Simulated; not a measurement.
**Molecular dynamics of NaMgF$_{3}$**

input.yaml

```yaml
crystal:
  lattice:
    - [0.0, 7.796472, 5.444964]
    - [5.591436, 0.0, 5.444964]
    - [5.591436, 7.796472, 0.0]
  atoms:
    - { symbol: Na, position: [0.5944, 0.3923, 0.6556] }
    - { symbol: Na, position: [0.9056, 0.1077, 0.8444] }
    - { symbol: Na, position: [0.3923, 0.0944, 0.3577] }
    - { symbol: Na, position: [0.1077, 0.4056, 0.1423] }
    - { symbol: Mg, position: [0.75, 0.25, 0.25] }
    - { symbol: Mg, position: [0.0, 0.0, 0.5] }
    - { symbol: Mg, position: [0.25, 0.25, 0.75] }
    - { symbol: Mg, position: [0.5, 0.0, 0.0] }
    - { symbol: F, position: [0.93495, 0.15615, 0.31505] }
    - { symbol: F, position: [0.56505, 0.34385, 0.18495] }
    - { symbol: F, position: [0.65615, 0.93495, 0.09385] }
    - { symbol: F, position: [0.84385, 0.56505, 0.40615] }
    - { symbol: F, position: [0.2271, 0.4745, 0.8211] }
    - { symbol: F, position: [0.0711, 0.2273, 0.4771] }
    - { symbol: F, position: [0.4745, 0.7271, 0.4773] }
    - { symbol: F, position: [0.2273, 0.5711, 0.2245] }
    - { symbol: F, position: [0.2729, 0.0255, 0.6789] }
    - { symbol: F, position: [0.4289, 0.2727, 0.0229] }
    - { symbol: F, position: [0.0255, 0.7729, 0.0227] }
    - { symbol: F, position: [0.2727, 0.9289, 0.2755] }
    - { symbol: Na, position: [0.0944, 0.8923, 0.1556] }
    - { symbol: Na, position: [0.4056, 0.6077, 0.3444] }
    - { symbol: Na, position: [0.8923, 0.5944, 0.8577] }
    - { symbol: Na, position: [0.6077, 0.9056, 0.6423] }
    - { symbol: Mg, position: [0.25, 0.75, 0.75] }
    - { symbol: Mg, position: [0.5, 0.5, 0.0] }
    - { symbol: Mg, position: [0.75, 0.75, 0.25] }
    - { symbol: Mg, position: [0.0, 0.5, 0.5] }
    - { symbol: F, position: [0.43495, 0.65615, 0.81505] }
    - { symbol: F, position: [0.06505, 0.84385, 0.68495] }
    - { symbol: F, position: [0.15615, 0.43495, 0.59385] }
    - { symbol: F, position: [0.34385, 0.06505, 0.90615] }
    - { symbol: F, position: [0.7271, 0.9745, 0.3211] }
    - { symbol: F, position: [0.5711, 0.7273, 0.9771] }
    - { symbol: F, position: [0.9745, 0.2271, 0.9773] }
    - { symbol: F, position: [0.7273, 0.0711, 0.7245] }
    - { symbol: F, position: [0.7729, 0.5255, 0.1789] }
    - { symbol: F, position: [0.9289, 0.7727, 0.5229] }
    - { symbol: F, position: [0.5255, 0.2729, 0.5227] }
    - { symbol: F, position: [0.7727, 0.4289, 0.7755] }
basis:
  ecutwfc: 420.0
kpoints:
  mp_grid: { grid: [1, 1, 1] }
hamiltonian:
  xc: pbe
  dispersion: d3bj
scf:
  occupations: { method: fermi_dirac, width: 0.05 }
  lower_state_search: "off"
md:
  timestep: 3.0
  n_steps: 240
  ensemble: nve
  temperature: 1800.0
  initial_velocities: maxwell_boltzmann
  seed: 441128
```

Command:

```bash
$ dft run input.yaml --threads 2 --pin off --max-ram 5120MiB --backend cpu --events-out ev --progress --plain --runs-dir out
```

It starts from a structure without forces on its atoms.

Output, in part (step lines):

```
md step     0: t =     0.00 fs  T =  1800.0 K  F+E_penalty+E_count = -46750.85527322 eV  E_kin = 9.074052 eV  conserved = -46741.78122129 eV  (7 SCF iters)
[... lines left out ...]
```

The steps, from the saved trajectory:

```csv
time (fs),T (K),potential energy less start (eV),conserved less start (meV/atom)
0.0,1800,0.000,0.00
24.0,735,5.404,0.92
48.0,734,5.411,0.96
72.0,835,4.901,0.89
96.0,1017,3.981,0.79
120.0,807,5.046,1.01
144.0,957,4.284,0.81
168.0,970,4.217,0.86
192.0,933,4.406,0.86
216.0,835,4.902,0.92
240.0,863,4.764,0.98
264.0,907,4.532,0.81
288.0,996,4.076,0.59
312.0,953,4.303,0.83
336.0,699,5.592,1.08
360.0,903,4.558,0.86
384.0,976,4.184,0.79
408.0,933,4.409,1.00
432.0,817,5.006,1.20
456.0,857,4.788,0.92
480.0,920,4.474,0.98
504.0,970,4.222,0.89
528.0,976,4.195,1.02
552.0,873,4.712,0.96
576.0,861,4.770,0.95
600.0,894,4.609,1.09
624.0,985,4.143,0.84
648.0,1009,4.024,0.89
672.0,895,4.603,0.98
696.0,784,5.165,1.08
720.0,1078,3.672,0.75
```

All steps were run. The conserved energy stayed within 1.7 meV per atom of its start (net change 0.75 meV per atom), so there is no drift, though single steps change it by up to 28 meV in the whole system, a sign of fast motions only just resolved. The temperature averaged 0.51 of the 1800 K drawn at the start: a run that starts near a minimum puts about half its kinetic energy into the potential. A run of 0.72 ps of so small a system gives no equilibrium averages. Limits of this set-up: coarse k mesh.

Mean squared displacements from the first frame to the last, about the centre of mass: Na 0.17 Å², Mg 0.04 Å², F 0.06 Å².

Last frame:

```xyz
40
Lattice="0.0000 7.7965 5.4450 5.5914 0.0000 5.4450 5.5914 7.7965 0.0000" Properties=species:S:1:pos:R:3
Na 5.984 10.049 5.231
Na 5.838 13.275 5.382
Na 2.693 6.279 2.871
Na 3.014 1.820 2.783
Mg 2.776 7.868 5.672
Mg 2.820 3.963 0.133
Mg 5.580 7.859 2.808
Mg -0.098 4.086 2.673
F 2.559 9.827 6.135
F 2.904 5.885 4.969
F 5.384 5.941 8.812
F 5.385 9.572 7.524
F 7.199 7.935 3.880
F 4.069 4.468 1.541
F 6.816 7.284 6.653
F 4.430 3.378 4.219
F 4.008 7.777 1.550
F 1.616 3.821 4.033
F 4.323 0.538 4.307
F 6.743 4.434 6.481
Na 5.881 1.809 5.364
Na 5.689 6.120 5.079
Na 8.083 13.556 7.899
Na 8.423 9.662 8.323
Mg 8.281 7.741 5.445
Mg 3.006 3.777 5.470
Mg 5.620 7.810 8.083
Mg 5.520 3.594 2.582
F 7.889 9.774 6.034
F 8.644 5.849 5.216
F 5.838 5.731 2.926
F 5.526 9.601 2.348
F 7.214 8.113 9.315
F 9.479 11.864 7.078
F 6.751 15.076 6.507
F 4.367 11.371 4.297
F 3.914 7.335 7.059
F 7.072 11.415 9.387
F 4.194 8.198 4.336
F 6.868 11.791 6.580
```

The run took 13 min on 2 CPU threads of a shared host.
